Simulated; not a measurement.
Debugging a calculation of Ti2C

Someone meant to compute Ti2C with PBE, plane waves and PAW and wrote this input.

```yaml
crystal:
  lattice:
    - [1.540698181, 0.8895225095, 4.8137698526]
    - [-1.540698181, 0.8895225095, 4.8137698526]
    - [0.0, -1.779045019, 4.8137698526]
  atoms:
    - { symbol: Ti, position: [0.24549783, 0.24549783, 0.24549783] }
    - { symbol: Ti, position: [0.75450217, 0.75450217, 0.75450217] }
    - { symbol: C, position: [0.5, 0.5, 0.5], spin: 2.0 }
basis:
  ecutwfc: 420
kpoints:
  mp_grid: { grid: [18, 18, 18] }
hamiltonian:
  xc: pbe
scf:
  occupations: { method: gaussian, width: 0.1 }
output:
  forces: true
  stress: true
  eigenvalues: true
  populations: true
magnetization:
  spin_polarized: false
```

Command:

```bash
dft run input.yaml --threads 1 --pin off --max-ram 2560MiB --backend cpu --events-out ev --progress --plain --runs-dir out
```

From the log:

```text
Error: inconsistent input (magnetization.spin_polarized): false but per-atom `spin:`, `per_species`, `initial_magnetization`, `magnetic_field`, or `spin_locking` is set
```

**Question.** What is the cause?
A. A charge on a gapped cell under fixed occupations
B. One k-point for a metal
C. A smearing wider than the gap allows
D. Starting moments without spin polarisation
E. An atom listed twice

**Answer.** D. Moments need two spin channels. The cure is the moments removed, as this run is meant to be without spin (a magnetic crystal would need spin polarisation switched on instead).

Mended input, as a difference:

```diff
 crystal:
   atoms:
-    - { symbol: C, position: [0.5, 0.5, 0.5], spin: 2.0 }
+    - { symbol: C, position: [0.5, 0.5, 0.5] }
-magnetization:
-  spin_polarized: false
```

Result of the mended run: no gap, a pressure of 0.55 GPa.

Time of the mended run: 27 s on 1 thread of Arm Neoverse V1 (shared host), peak memory 0.57 GiB.